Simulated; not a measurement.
**Calculated with an electronic-structure code: SbPt, vacancy hop by nudged elastic band**

Run with:

```bash
dft run input.yaml --threads 4 --pin off --max-ram 8192MiB --backend cpu --events-out ev --progress --plain --runs-dir out
```

Input:

```yaml
crystal:
  lattice:
    - [4.11622941, 7.12951848, 0.0]
    - [-4.11622941, 7.12951848, 0.0]
    - [0.0, 0.0, 5.453758]
  atoms:
    - { symbol: Pt, position: [0.00592744, 0.49635549, -0.00265491] }
    - { symbol: Pt, position: [0.00221148, 0.50080349, 0.49340643] }
    - { symbol: Sb, position: [0.16595391, 0.17026762, 0.25165256] }
    - { symbol: Sb, position: [0.33695654, 0.33120108, 0.7495626] }
    - { symbol: Pt, position: [0.00410745, 0.99962288, 0.00689961] }
    - { symbol: Pt, position: [0.00019977, 0.99778627, 0.49601272] }
    - { symbol: Sb, position: [0.16343909, 0.66604499, 0.24797802] }
    - { symbol: Sb, position: [0.33112731, 0.83722509, 0.74973358] }
    - { symbol: Pt, position: [0.4985095, 0.50176369, 0.49780003] }
    - { symbol: Sb, position: [0.66524653, 0.16730869, 0.25325219] }
    - { symbol: Sb, position: [0.83187081, 0.333576, 0.74453516] }
    - { symbol: Pt, position: [0.49910117, 1.00000044, 0.00824554] }
    - { symbol: Pt, position: [0.49581296, 0.99876023, 0.49193935] }
    - { symbol: Sb, position: [0.66773031, 0.66499035, 0.24994233] }
    - { symbol: Sb, position: [0.83490171, 0.8323628, 0.75070089] }
kpoints:
  mp_grid: { grid: [2, 2, 3] }
magnetization:
  spin_polarized: false
scf:
  occupations: { method: cold, width: 0.15 }
hamiltonian:
  pseudopotentials: { kind: paw }
  xc: pbe
basis:
  ecutwfc: 420
neb:
  images: 5
  relax_end_points: true
  climbing: true
  f_tol: 0.1
  max_iterations: 40
  order_check: false
  final_atoms:
    - { symbol: Pt, position: [0.00592744, 0.49635549, -0.00265491] }
    - { symbol: Pt, position: [0.00221148, 0.50080349, 0.49340643] }
    - { symbol: Sb, position: [0.16595391, 0.17026762, 0.25165256] }
    - { symbol: Sb, position: [0.33695654, 0.33120108, 0.7495626] }
    - { symbol: Pt, position: [0.00410745, 0.99962288, 0.00689961] }
    - { symbol: Pt, position: [0.00019977, 0.99778627, 0.49601272] }
    - { symbol: Sb, position: [0.16343909, 0.66604499, 0.24797802] }
    - { symbol: Sb, position: [0.33112731, 0.83722509, 0.74973358] }
    - { symbol: Pt, position: [0.49991194, 0.50177726, -0.00212592] }
    - { symbol: Sb, position: [0.66524653, 0.16730869, 0.25325219] }
    - { symbol: Sb, position: [0.83187081, 0.333576, 0.74453516] }
    - { symbol: Pt, position: [0.49910117, 1.00000044, 0.00824554] }
    - { symbol: Pt, position: [0.49581296, 0.99876023, 0.49193935] }
    - { symbol: Sb, position: [0.66773031, 0.66499035, 0.24994233] }
    - { symbol: Sb, position: [0.83490171, 0.8323628, 0.75070089] }
```

Origin of the cell: a database entry, scaled a little.

The cell is 2×2×1 cells of SbPt with one Pt taken out; atom 9 (Pt) hops into the empty site, 2.73 Å away before the end points are relaxed. All atoms were shaken by about 0.02 Å first.

Output (shortened):

```
Warning: neb: disabling space-group detection — the band's intermediate images generally break the endpoint symmetry, so no spatial operation reduces the k-mesh or symmetrises the density, ex […]
Pseudopotentials: kind: paw
Pseudopotential: Pt, paw, valence charge 18, recommended cutoff 420 eV (normal), Pt.paw
Pseudopotential: Sb, paw, valence charge 15, recommended cutoff 420 eV (normal), Sb.paw
Functional definition: PBE
  exchange = pbe_x(kappa = kappa, mu = beta*pi^2/3)
  correlation = pbe_c(beta = beta)
parallel-image band execution: 4 concurrent image workers
NEB image 0
Crystal: 15 atoms, lattice volume = 320.100 Å³
Basis set: ecut = 420 eV, 6277 PW (Γ), exchange–correlation on 120×120×80 points (8 copies of the dense FFT grid, shifted against one another)
Bands: 148, of which v1, the nominal top of the filled ones, is band 123 counted from 1 (122 counted from 0)
[… 6 lines left out …]
Initial density: superposition of atomic densities (neutral atoms: chi_scale 0, normalization atom), corrected by the library's trained network
Functional: x = pbe(κ = 0.804, μ = 0.219515), c = pbe(β = 0.066725)
SCF iter   1: F=—  HF=-139542.039390 eV  Δρ=3.44e-3  dr2=6.13e-2  defer=14
SCF iter   2: F=—  HF=-139542.035343 eV  S|Δr|=    0.00e0  Δρ=1.36e-3  dr2=4.52e-3  defer=20
SCF iter   3: F=—  HF=-139542.034750 eV  S|Δr|=    0.00e0  Δρ=7.36e-4  dr2=2.51e-3  defer=20
[… 2 lines left out …]
SCF iter   6: F=—  HF=-139542.034455 eV  S|Δr|=    0.00e0  Δρ=2.20e-5  dr2=2.55e-6  defer=20
SCF iter   7: F=—  HF=-139542.034455 eV  S|Δr|=    0.00e0  Δρ=7.48e-6  dr2=3.26e-7  defer=20
SCF iter   8: F=-139542.034455 eV  HF=-139542.034455 eV  S|Δr|=    0.00e0  Δρ=2.96e-6  dr2=4.34e-8
NEB iter   1: max|band force component| = 5.054e0 eV/Å  barrier→ = 3.2317 eV  barrier← = 3.2318 eV  Δτ_max = 0.2000 Å  (64 SCF iters)
NEB iter   2: max|band force component| = 9.027e-1 eV/Å  barrier→ = 1.5348 eV  barrier← = 1.5349 eV  Δτ_max = 0.1186 Å  (44 SCF iters)
NEB iter   3: max|band force component| = 2.658e-1 eV/Å  barrier→ = 1.4912 eV  barrier← = 1.4912 eV  CI = image 3  Δτ_max = 0.0210 Å  (37 SCF iters)
NEB iter   4: max|band force component| = 8.041e-2 eV/Å  barrier→ = 1.4884 eV  barrier← = 1.4885 eV  CI = image 3  Δτ_max = 0.0000 Å  (30 SCF iters)
--- NEB band (7 images, 4 band iterations, 175 SCF iterations, 50 more in tests of the images' electronic states and relaxations of end points) ---
  forward barrier  = 1.488418 eV
  backward barrier = 1.488474 eV
  lagrangian_above_aufbau_ev (what the smearing adds, to first order; not taken off the barriers): saddle image -0.032954 eV, end points -0.005465 and -0.005602 eV
  climbing image's point = of an order that was not read
  energies are F+E_penalty+E_count in eV, relative to image 0
  image     s (Å)  Δ vs image 0  max|band force component| (eV/Å)
      0    0.0000      0.000000                                 —
      1    0.4937      0.315173                          8.029e-2
      2    0.9874      0.956309                          2.131e-2
  *   3    1.4810      1.488418                          2.224e-2
      4    1.9749      0.956257                          2.173e-2
      5    2.4687      0.314936                          8.041e-2
      6    2.9626     -0.000055                                 —
```

The converged band:

```tsv
image	path over all atoms (Å)	ΔF (eV)	Pt x	y	z (Å)
0	0.00	0.000	0.00	7.13	2.72
1	0.49	0.315	0.00	7.13	2.32
2	0.99	0.956	0.00	7.13	1.86
3	1.48	1.488	0.00	7.13	1.36
4	1.97	0.956	0.00	7.13	0.86
5	2.47	0.315	0.00	7.13	0.40
6	2.96	0.000	0.00	7.13	0.00
```

Relaxed start, forces in eV/Å:

```xyz
15
Lattice="4.116 7.130 0.000 -4.116 7.130 0.000 0.000 0.000 5.454" Properties=species:S:1:pos:R:3:forces:R:3 pbc="T T T" image=0
Pt   -2.056    3.564   -0.005   -0.001    0.005    0.004
Pt   -2.058    3.566    2.723    0.002   -0.003   -0.002
Sb    0.002    2.379    1.440   -0.003   -0.009   -0.003
Sb    0.002    4.834    4.134    0.002    0.004   -0.003
Pt   -4.114    7.131   -0.005   -0.001    0.000    0.007
Pt   -4.117    7.131    2.722    0.001   -0.004    0.000
Sb   -1.987    5.983    1.311    0.002   -0.001    0.005
Sb   -1.987    8.278    4.133    0.005   -0.002   -0.004
Pt    0.000    7.129    2.723    0.002    0.002   -0.002
Sb    1.989    5.984    1.311   -0.004   -0.003    0.006
Sb    1.987    8.276    4.135    0.001    0.002   -0.006
Pt   -2.053   10.696   -0.002   -0.008   -0.001   -0.007
Pt   -2.057   10.693    2.724    0.002    0.011    0.002
Sb    0.002    9.425    1.313    0.000   -0.004    0.004
Sb    0.001   11.884    4.005    0.001    0.002   -0.001
```

Highest image (3), forces in eV/Å:

```xyz
15
Lattice="4.116 7.130 0.000 -4.116 7.130 0.000 0.000 0.000 5.454" Properties=species:S:1:pos:R:3:forces:R:3 pbc="T T T" image=3
Pt   -1.991    3.528   -0.037    0.008   -0.005   -0.022
Pt   -1.991    3.528    2.756    0.008   -0.005    0.022
Sb    0.002    2.377    1.360    0.000    0.000    0.000
Sb    0.002    5.039    4.086    0.000   -0.007    0.000
Pt   -4.115    7.206   -0.037    0.000    0.009   -0.022
Pt   -4.115    7.206    2.756    0.000    0.010    0.021
Sb   -2.186    5.867    1.359   -0.002   -0.001    0.000
Sb   -1.809    8.176    4.086   -0.007    0.004    0.000
Pt    0.002    7.131    1.360    0.000    0.000    0.000
Sb    2.189    5.867    1.359    0.002   -0.001    0.000
Sb    1.812    8.176    4.086    0.007    0.005    0.000
Pt   -2.122   10.658   -0.037   -0.008   -0.005   -0.022
Pt   -2.122   10.658    2.756   -0.007   -0.005    0.021
Sb    0.002    9.657    1.359   -0.001    0.002    0.001
Sb    0.002   11.883    4.086    0.000    0.000    0.000
```

Relaxed end, forces in eV/Å:

```xyz
15
Lattice="4.116 7.130 0.000 -4.116 7.130 0.000 0.000 0.000 5.454" Properties=species:S:1:pos:R:3:forces:R:3 pbc="T T T" image=6
Pt   -2.055    3.568   -0.004   -0.002   -0.001   -0.001
Pt   -2.058    3.565    2.722    0.002    0.000    0.000
Sb    0.002    2.378    1.280    0.000   -0.001   -0.002
Sb    0.002    4.836    4.037   -0.001    0.005    0.002
Pt   -4.114    7.132   -0.004   -0.002   -0.003    0.001
Pt   -4.116    7.130    2.723    0.001    0.000    0.001
Sb   -1.985    5.984    1.408    0.002    0.002   -0.004
Sb   -1.987    8.278    4.040    0.005   -0.003    0.002
Pt    0.002    7.131   -0.005    0.000    0.001    0.002
Sb    1.988    5.983    1.408   -0.002    0.001   -0.003
Sb    1.990    8.279    4.040   -0.003   -0.002    0.002
Pt   -2.057   10.697   -0.003    0.000   -0.001   -0.003
Pt   -2.055   10.692    2.723   -0.001    0.004    0.000
Sb    0.002    9.426    1.404    0.000   -0.002   -0.001
Sb    0.002   11.884    4.167    0.001    0.000    0.003
```

Barrier of this path: 1.49 eV forwards, 1.49 eV backwards, after 4 band iterations.

Caveats: no moments, though an odd count or open d shells may carry them; no spin-orbit coupling, though heavy elements are present; the k mesh is coarse if the cell is a metal; a small cell with a neutral vacancy and no spin, whose shape can make like sites unlike; the cell is held at a rescaled volume, and strain moves barriers; the hop was drawn among near neighbours and need not be the easiest path; few images and a loose tolerance, and neither the top nor the ends were tested for their order.

Time: 6.4 min on 4 threads of Arm Neoverse V1, on a shared host, peak memory 2.6 GiB, from the program's own first density.
